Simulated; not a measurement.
# What is wrong with this input? (NbAs$_{2}$)

The input below was meant for crystalline NbAs$_{2}$, with PBE, plane waves and PAW.

```yaml
crystal:
  lattice:
    - [4.684, -1.698, 0.0]
    - [4.684, 1.698, 0.0]
    - [-3.83093, 0.0, 6.79326]
  atoms:
    - { symbol: Nb, position: [0.1574, 0.1574, 0.1965] }
    - { symbol: Nb, position: [0.8426, 0.8426, 0.8035] }
    - { symbol: As, position: [0.4059, 0.4059, 0.1084] }
    - { symbol: As, position: [0.5941, 0.5941, 0.8916] }
    - { symbol: As, position: [0.86, 0.86, 0.472] }
    - { symbol: As, position: [0.14, 0.14, 0.528] }
basis:
  ecutwfc: 420
kpoints:
  mp_grid: { grid: [12, 12, 6] }
hamiltonian:
  xc: pbe
scf:
  occupations: { method: gaussian, width: 0.1 }
  n_extra_bands: 0
output:
  forces: true
  stress: true
  eigenvalues: true
```

Command:

```bash
dft run input.yaml --threads 1 --pin off --max-ram 2560MiB --backend cpu --events-out ev --progress --plain --runs-dir out
```

Output, shortened:

```text
Error: inconsistent input (scf.n_extra_bands, scf.occupations.method): n_bands = 43 leaves no empty band above the 43 bands per channel that the deck's 86 electrons occupy, and the occupations search for the Fermi level (a smearing at a finite width, or tetrahedra): a level found among occupied bands alone can fill a metal as an insulator …
```

Task: Name the fault and the cure.

Result: The fault is no empty bands beside a smearing. A smearing spreads electrons over states above the Fermi level, and these must be among the bands solved. The cure is more bands.

Mended input, as a difference:

```diff
 scf:
-  n_extra_bands: 0
```

Result of the mended run: a largest force of 0.135 eV/Å, no gap.

The mended run took 100 s on 1 thread of Intel(R) Xeon(R) Processor @ 2.70GHz, with other jobs on the host, peak memory 1.1 GiB.